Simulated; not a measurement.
Consider a crystal of Sr2FeO4 in space group P-62m (No. 189), with Sr on 2c; Fe on 1b; O on 3f and 1a.

These are results of an electronic-structure code, DFT PBE, scalar-relativistic, plane waves, PAW, not measurements. Cutoff 420 eV, Γ-centred mesh, Gaussian smearing, collinear spin.

Formation energies are uncorrected and refer to the elements' standard structures at the same level (O₂ as a molecule).

Problem. Predict the relaxed structure.

Solution.

Space group P-62m (No. 189). a = 7.049 Å, b = 7.049 Å, c = 3.570 Å, α = 90.00°, β = 90.00°, γ = 120.00°
| atom | site | symmetry | x | y | z |
| --- | --- | --- | --- | --- | --- |
| Sr | 2c | -6.. | 0.3333 | 0.6667 | 0.0000 |
| Fe | 1b | -62m | 0.0000 | 0.0000 | 0.5000 |
| O | 3f | m2m | 0.3531 | 0.0000 | 0.0000 |
| O | 1a | -62m | 0.0000 | 0.0000 | 0.0000 |

Around Sr lie 3 O at 2.28 Å; Fe has 2 O at 1.78 Å; around O on a site of symmetry m2m lie 2 Sr at 2.28 Å and 1 O at 2.49 Å; O on a site of symmetry -62m has 2 Fe at 1.78 Å and 3 O at 2.49 Å. Another local minimum with the same sites may exist.

Problem. And its energy and gap?

Solution. The energy over the elements is −0.89 eV/atom and the gap on the 6×6×10 mesh of the 7-atom cell is 0 eV (a metal). The net moment per atom is 0.46 μB and the moment by site is Fe 3.0; O -0.2 (×3) μB.

The last run used collinear spin and Gaussian smearing of 0.10 eV. In such compounds of Fe a zero gap at this level may well be an artefact, since no Hubbard U is applied. Another magnetic order may lie lower. Symmetry constrained the relaxation, so the result can be a saddle point. Another cell of Sr2FeO4 relaxed alike, in I4/mmm (a Materials Project cell), lies 1.36 eV/atom lower, so this cell isn't the stable form at this level. Site moments count only spheres around the atoms; the net moment includes the space between them.

Wall-clock times with 7 atoms in the input, where recorded: PBE single point, 10 s; PBE cell relaxation (4 runs), 29 s to 11 min each. They ran on one thread of Intel Xeon Gold 6455B (Sapphire Rapids). Launch command: `dft run input.yaml --threads 1 --pin off --max-ram 2560MiB --backend cpu --events-out ev --progress --plain --runs-dir out`. The times give a sense of scale, and aren't a controlled comparison. The hosts were shared with other jobs. The program was a development build.
